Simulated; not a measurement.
**CoGe: a vibration from a frozen displacement**

Method: DFT PBEsol, scalar-relativistic, plane waves, PAW. Settings: plane waves to 420 eV, k-mesh 10×10×10 (Γ-centred), Gaussian smearing 0.15 eV. No spin polarisation. A magnetic state may lie lower. Energies are free energies at this smearing, counted from the undisturbed cell; pressure is positive in compression.

The starting cell (relaxed at this level; it needn't be the usual structure):

```yaml
crystal:
  lattice:
    - [4.56754, 0.00000, 0.00000]
    - [0.00000, 4.56754, 0.00000]
    - [0.00000, 0.00000, 4.56754]
  atoms:
    - { symbol: Co, position: [0.13832, 0.13832, 0.13832] }
    - { symbol: Co, position: [0.36168, 0.86168, 0.63832] }
    - { symbol: Co, position: [0.63832, 0.36168, 0.86168] }
    - { symbol: Co, position: [0.86168, 0.63832, 0.36168] }
    - { symbol: Ge, position: [0.84006, 0.84006, 0.84006] }
    - { symbol: Ge, position: [0.65994, 0.15994, 0.34006] }
    - { symbol: Ge, position: [0.34006, 0.65994, 0.15994] }
    - { symbol: Ge, position: [0.15994, 0.34006, 0.65994] }
```

Atom 5 (Ge) is moved by x along the Cartesian unit vector (0.577, 0.577, 0.577); the cell and all other atoms stay fixed. The cell's volume is 95.29 Å³; the moved atoms weigh 72.630 u together and the others 453.623 u.

| x (Å) | ΔE (meV/cell) | total force on the moved atoms along the move (eV/Å) | pressure (GPa) |
| --- | --- | --- | --- |
| -0.1000 | 75.12 | 1.5026 | 0.7057 |
| -0.0667 | 33.43 | 1.0020 | 0.3902 |
| -0.0333 | 8.33 | 0.5009 | 0.1622 |
| 0.0000 | 0.00 | -0.0016 | 0.0236 |
| 0.0333 | 8.51 | -0.5113 | -0.0256 |
| 0.0667 | 34.29 | -1.0346 | 0.0159 |
| 0.1000 | 77.66 | -1.5736 | 0.1497 |

Q: What frequency belongs to this motion?

A: The force constant is k = −dF/dx = 15.198 eV/Å², from the parabola through x = -0.0333, 0 and 0.0333. In every cell the moved atoms swing against the rest, so the mass is μ = m₁m₂/(m₁ + m₂) = 62.606 u, and ν̃ = 521.5 cm⁻¹ × √(|k|/μ) = 257 cm⁻¹. The pattern needn't be a normal mode: ν̃² is then a weighted mean of the squared nonzero frequencies at the zone centre of this cell, so it lies between the lowest and the highest of them.

Q: How far does the harmonic law reach?

A: At x = -0.100 Å, kx²/2 = 75.99 meV against the computed 75.12 meV (-1.1 %): the well is still close to harmonic there.

In a metal these slopes depend on the k mesh and the smearing.

The Ge atom sits in a stiff, slightly lopsided well: at the largest displacements the energy rises by 77.66 meV on the positive side and 75.12 meV on the negative, and the restoring force shows the same bias. The harmonic law was checked on the softer side, and its error is larger on the other. Positive x drives Ge along its threefold axis towards the Co atom on that axis, so the extra stiffness probably reflects short-range repulsion in this contact. Co neighbours on the opposite side are compressed when the motion reverses, which may help to keep the asymmetry small.

The pressure is more lopsided still, falling at first for positive x but rising throughout for negative x. A linear term is allowed because the motion contains a fully symmetric part, a shift of the free Ge coordinate, which can couple to volume at first order. The upward curvature suggests that vibration along this pattern favours expansion. Restoring forces along this one line do not establish stability against other distortions.

Time and hardware: 7 of the runs behind this (PBEsol single point; inputs of 8 atoms) took 26 to 35 s of wall time each (median 26 s), on 2 threads of Arm Neoverse V1 or Intel Xeon 6975P-C (Granite Rapids). Launch command: `dft run input.yaml --threads 2 --pin off --max-ram 5120MiB --backend cpu --events-out ev --progress --plain --runs-dir out`. The hosts were shared, and the program was a development build.
